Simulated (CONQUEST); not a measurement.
Ge under changes of volume

One of the cells (22.639 Å³/atom); the others are scaled copies at fixed shape and fractional positions:

```
Ge
1.0
     4.00068    0.00000    0.00000
     0.00000    4.00068    0.00000
     0.00000    0.00000    5.65782
Ge
4
Cartesian
  0.0000 2.0003 1.4145
  2.0003 0.0000 4.2434
  0.0000 0.0000 2.8289
  2.0003 2.0003 0.0000
```

| Item | Value |
| --- | --- |
| Program | CONQUEST 1.3 |
| Functional | PBE |
| Potentials or basis | PseudoDojo NC PBE, SZP, grid of 40 × 40 × 60 points |
| k mesh | 7 × 7 × 5 |
| Occupations | fermi-dirac, width 0.05 eV |
| Spin | no spin polarisation |

```csv
volume (Å³/atom),energy over the lowest point (meV/atom),pressure (GPa),gap on the mesh (eV)
21.281,141.25,14.3,0.51
21.733,?,?,?
22.186,73.69,9.9,0.38
22.639,48.24,8.2,0.33
23.092,27.65,6.4,0.10
23.545,11.50,4.8,none
23.997,0.00,3.5,none
```

What does the run at 21.733 Å³/atom give?

Energy over the lowest point 104.10 meV/atom; pressure 11.7 GPa; gap on the mesh 0.44 eV.

Worked out: A Birch-Murnaghan fit of order 3 (a polynomial in V^(-2/3)) to the other rows has no minimum within the range. It gives 104.67 meV/atom at 21.733 Å³/atom, against the run's 104.10, and -dE/dV = 11.9 GPa, against 11.7.

Energies are extrapolated to zero smearing.

Caveats: the atomic basis is small; the basis of atomic orbitals isn't converged, which shifts pressures, moduli and gaps; an odd mesh through Γ misses points on the zone boundary, where band edges often lie (some runs); the run breaks the cell's symmetry a little (some runs). Spin-orbit coupling on Ge is left out.

A gap of «none» marks a metal or a gap under the smearing width.

Timing: 7 timed runs behind this (PBE equation of state) took 30 to 35 s of wall time each (median 32 s), on one thread of Intel Xeon Platinum 8488C (Sapphire Rapids). Launch command: `Conquest`. The hosts were shared, so the times are rough.
